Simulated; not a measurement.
# Gradients around a point defect in MgBr2 with Ca replacing Mg

Defect: Ca replacing Mg, neutral cell, 24 atoms; a supercell of MgBr2 (CdI2 type, P-3m1) built from a COD entry (the entry's cell lengths or inner coordinates differ somewhat from later room-temperature determinations), with all atoms left at the host's positions.

Space group P-3m1 (No. 164); a = 7.6200, c = 12.5200 Å, γ = 120.00°.

| site | Wyckoff | site symmetry | x | y | z |
| --- | --- | --- | --- | --- | --- |
| Ca | 1a | -3m. | 0.0000 | 0.0000 | 0.0000 |
| Mg2 | 1b | -3m. | 0.0000 | 0.0000 | 0.5000 |
| Mg3 | 3e | .2/m. | 0.0000 | 0.5000 | 0.0000 |
| Mg4 | 3f | .2/m. | 0.0000 | 0.5000 | 0.5000 |
| Br9 | 6i | .m. | 0.1667 | 0.3333 | 0.1250 |
| Br10 | 6i | .m. | 0.1667 | 0.3333 | 0.6250 |
| Br13 | 2d | 3m. | 0.6667 | 0.3333 | 0.1250 |
| Br14 | 2d | 3m. | 0.6667 | 0.3333 | 0.6250 |

One atom of each set is listed.

Computed with an electronic-structure code: DFT, PBE, plane waves and PAW, scalar-relativistic, 420 eV cutoff, Γ-centred 3×3×2 k-points, Fermi–Dirac smearing 0.01 eV.

Conventions: |V_zz| ≥ |V_yy| ≥ |V_xx|, η = (V_xx − V_yy)/V_zz, C_Q = eQV_zz/h.

Moments used: Q(43Ca) = -40.80 mb; Q(79Br) = 308.7 mb; Q(25Mg) = 199.4 mb.

The last gradient column comes from a run on the pure host: its own cell of 3 atoms at the same lattice, PBE, 10×10×6 k-points, atoms as given. Small differences can come from the two k-meshes. The host run has forces up to 0.3 eV/Å, so its positions are off equilibrium and its gradients hang on them.

Task: List the sites by distance from the defect with their parameters.

Result: The run is not spin-polarised.

```csv
site,atoms alike,distance (Å),to the next image (Å),V_zz (10²¹ V/m²),η,C_Q (MHz),V_zz (η) in the pure host
Ca,1,0.00,7.62,-0.12,0.00,0.115,Mg -0.013 (0.00)
Br9,6,2.70,6.03,-9.30,0.08,-69.4,-0.78 (0.00)
Mg3,3,3.81,3.81,0.012,0.06,0.059,-0.013 (0.00)
Br13,2,4.67,4.67,-0.83,0.00,-6.19,-0.78 (0.00)
Br10,6,5.18,7.48,-0.70,0.11,-5.25,-0.78 (0.00)
Mg2,1,6.26,6.26,-0.012,0.00,-0.060,-0.013 (0.00)
Br14,2,6.43,6.43,-0.94,0.00,-7.02,-0.78 (0.00)
Mg4,3,7.33,7.33,-0.021,0.48,-0.101,-0.013 (0.00)
```

Against the pure host, among the host's own atoms, the gradient tensor moves most on Br9 at 2.70 Å, by 9.34 along its most changed direction (V_zz from -0.78 to -9.30, now along another axis); on Mg4, the farthest listed (7.33 Å), it moves by 0.02. On Br9 the largest value lies along another axis than in the host, so the two V_zz can't be compared directly.

The impurity has 6 Br at 2.70 Å.

The defect repeats with the cell of 24 atoms, so it feels its images. Mg3, Br13, Mg2, Br14 and Mg4 lie about as near to a second image as to the first, so V_zz and η there (zeros too) aren't those beside a lone defect. The neighbours have not yet relaxed around the defect (largest force 0.85 eV/Å), and relaxing can change the values around it severalfold.

Of two timed runs behind this (inputs of 3 to 24 atoms), the shorter needed 5.7 s of wall time and the longer 29 s, on one thread of AMD EPYC 7R13 (Zen 3) or Arm Neoverse V2. Launch command: `dft run input.yaml --threads 1 --pin off --max-ram 3072MiB --backend cpu --events-out ev --progress --plain --runs-dir out`. The machines were shared with other jobs. The program was a development build.
